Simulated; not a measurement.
How far is PAW off for LaAlGe?

```yaml
crystal:
  lattice:
    - [-2.16800, 2.16800, 7.41400]
    - [2.16800, -2.16800, 7.41400]
    - [2.16800, 2.16800, -7.41400]
  atoms:
    - { symbol: La, position: [0.75000, 0.75000, 0.00000] }
    - { symbol: La, position: [0.50000, 0.00000, 0.50000] }
    - { symbol: Al, position: [0.33230, 0.33230, 0.00000] }
    - { symbol: Al, position: [0.08230, 0.58230, 0.50000] }
    - { symbol: Ge, position: [0.16600, 0.16600, 0.00000] }
    - { symbol: Ge, position: [0.91600, 0.41600, 0.50000] }
```

Atoms are numbered in the order listed.

The cell is COD entry 4343609, as deposited and not checked against the literature; nothing was relaxed.

No spin–orbit coupling, which matters for the heavy atoms here.

All numbers are computed: DFT, PBE, PAW with the program's default frozen-core files, scalar-relativistic; DFT, PBE, all-electron PAW with datasets made for the crystal, scalar-relativistic; DFT, PBE, all-electron LAPW, scalar-relativistic.

For PAW: a Γ-centred 7×7×9 k mesh, Fermi–Dirac smearing of 0.05 eV, cutoff 420 eV, no spin polarisation; this mesh doesn't keep the crystal's whole symmetry, which leaves small spurious terms. The crystal-made all-electron datasets (AE datasets) take a cutoff of 240 eV at this cell. LAPW targets a basis error of 0.5 meV/atom. The runs share mesh, smearing and spin set-up. Plane-wave (PAW) pressures include the program's estimate of the Pulay term.

Stress and pressure are positive in compression.

Spin–orbit coupling is left out, which moves gradients at and beside heavy atoms by some per cent and at worst by a factor of two.

In a metal, gradients converge slowly with the k mesh: the values move by tens of per cent from one mesh to another, at times in sign, so only the comparison on one mesh counts.

Levels count from the Fermi level.

```tsv
quantity	PAW	AE datasets	LAPW
pressure (GPa)	1.37	1.38	1.38
stress xx (GPa)	1.53	1.54	1.54
stress zz (GPa)	1.07	1.06	1.06
force on La1, z (eV/Å)	-0.076	-0.076	-0.076
force on Al3, z (eV/Å)	0.073	0.073	0.073
highest filled level at N (eV)	-0.360	-0.362	-0.362
lowest empty level at N (eV)	0.186	0.186	0.186
highest filled level at S (eV)	-0.095	-0.097	-0.097
lowest empty level at S (eV)	0.123	0.124	0.124
highest filled level at X (eV)	-1.124	-1.127	-1.127
lowest empty level at X (eV)	1.060	1.067	1.067
field gradient Vzz at La1 (10²¹ V/m²)	1.63	1.65	–
field gradient Vzz at Al3 (10²¹ V/m²)	-0.79	-0.80	–
field gradient Vzz at Ge5 (10²¹ V/m²)	-3.55	-3.52	–
```

Run times: 3 timed runs behind this (inputs of 6 atoms) needed 55 s to 3.3 min of wall time each, on 2 threads (processor not recorded). The program was a development build.
